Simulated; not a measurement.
Notes on CaH$_{2}$O$_{2}$

```
O H Ca
1.0
     3.63571    0.00000    0.00000
    -1.81785    3.14862    0.00000
     0.00000    0.00000    4.97492
O H Ca
2 2 1
Direct
  0.33330 0.66670 0.76590
  0.66670 0.33330 0.23410
  0.33330 0.66670 0.57150
  0.66670 0.33330 0.42850
  0.00000 0.00000 0.00000
```

Method: PBE, no spin polarisation; PAW, plane waves to 420 eV, 8×8×5 Γ-centred mesh, fermi-dirac occupations (width 0.1 eV), atoms fixed.

Problem. Metal or insulator? Give the gap.

Solution. The gap on the k mesh is 4.12 eV; the mesh may miss the band edges, so the true gap of this level can be smaller.

Problem. Is it stable against the elements?

Solution. -1.88 eV an atom against the elements' usual phases (free molecules for gases, crystals otherwise, with no correction for O₂ or N₂), so it is bound against them; other compounds may still compete. Relaxing would lower it.

Problem. What does the stress say?

Solution. The pressure is -0.7 GPa (compression positive), so with the atoms held at these fractions the cell would first shrink. The principal stresses -1.0, -1.0, 0.0 GPa differ, so its shape would change too.

Problem. Which element gives electrons and which takes them?

Solution. Bader charges in e: Ca +1.60, H +0.54, O -1.33. In the mean Ca gives up most and O takes most.

Problem. Which orbitals make up the band edges?

Solution. Within 0.7 eV of the edges, the states project mainly on O p (96 %) below the gap and on Ca s (41 %), H s (24 %) and O s (20 %) above it.

Origin: a database entry at a rescaled volume. Caveats: an odd or shifted mesh can miss the band edges, so this level's true gap may be smaller.

The run behind this (5 atoms in its input) needed 56 s of wall time on one thread (processor not recorded). The program was a development build.
